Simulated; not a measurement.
# Calculated ¹¹⁹Sn Mössbauer parameters for Rb₂SnH₁₂N₆

Cell: a computed structure from the Materials Project (it need not be an observed phase), taken as it stands.

```cif
data_Rb2SnH12N6
_symmetry_space_group_name_H-M 'P-3'
_symmetry_Int_Tables_number 147
_cell_length_a 6.7930
_cell_length_b 6.7930
_cell_length_c 5.7173
_cell_angle_alpha 90.000
_cell_angle_beta 90.000
_cell_angle_gamma 120.000
loop_
_atom_site_label
_atom_site_type_symbol
_atom_site_symmetry_multiplicity
_atom_site_Wyckoff_symbol
_atom_site_fract_x
_atom_site_fract_y
_atom_site_fract_z
Rb Rb 2 d 0.6667 0.3333 0.7950
Sn Sn 1 a 0.0000 0.0000 0.0000
H4 H 6 g 0.2654 0.4151 0.7831
H10 H 6 g 0.0546 0.2550 0.6111
N N 6 g 0.0923 0.3055 0.7823
```

One atom of each set is listed.

Method: Kohn–Sham DFT, PBE, plane waves and PAW, scalar-relativistic, 420 eV cutoff, Γ-centred 5×5×5 k-points, Fermi–Dirac smearing 0.02 eV.

Isomer shifts (against SnO₂) follow from the electron density at the nucleus, δ = α(ρ − ρ₀), with α = 0.099 mm s⁻¹ a₀³ and ρ₀ = 183191.44 a₀⁻³ from a line fitted to 8 measured compounds at this level of theory (rms miss 0.12 mm/s). ΔE_Q = ½eQV_zz(1 + η²/3)^½ with Q = -0.132 b for the 23.9 keV state.

Problem. What would the ¹¹⁹Sn spectrum's parameters be?

Solution. 

| site | atoms | first shell | ρ − ρ₀ (a₀⁻³) | δ (mm/s) | ΔE_Q (mm/s) | η |
| --- | --- | --- | --- | --- | --- | --- |
| Sn | 1 | 6 N at 2.22 Å | 4.2 | 0.41 | 0.17 | 0.00 |

The shift of Sn is typical of Sn(IV) in an ionic setting.

Without spin–orbit coupling (the program notes it for Sn) the gradients can shift by some per cent, and by up to a factor of two, as the program warns.

The run behind this (21 atoms in its input) took 26 s (wall time) on one thread of Intel Xeon Platinum 8259CL (Skylake/Cascade Lake). Command: `dft run input.yaml --threads 1 --pin off --max-ram 2560MiB --backend cpu --events-out ev --progress --plain --runs-dir out`. The host was shared with other jobs. The program was a development build.
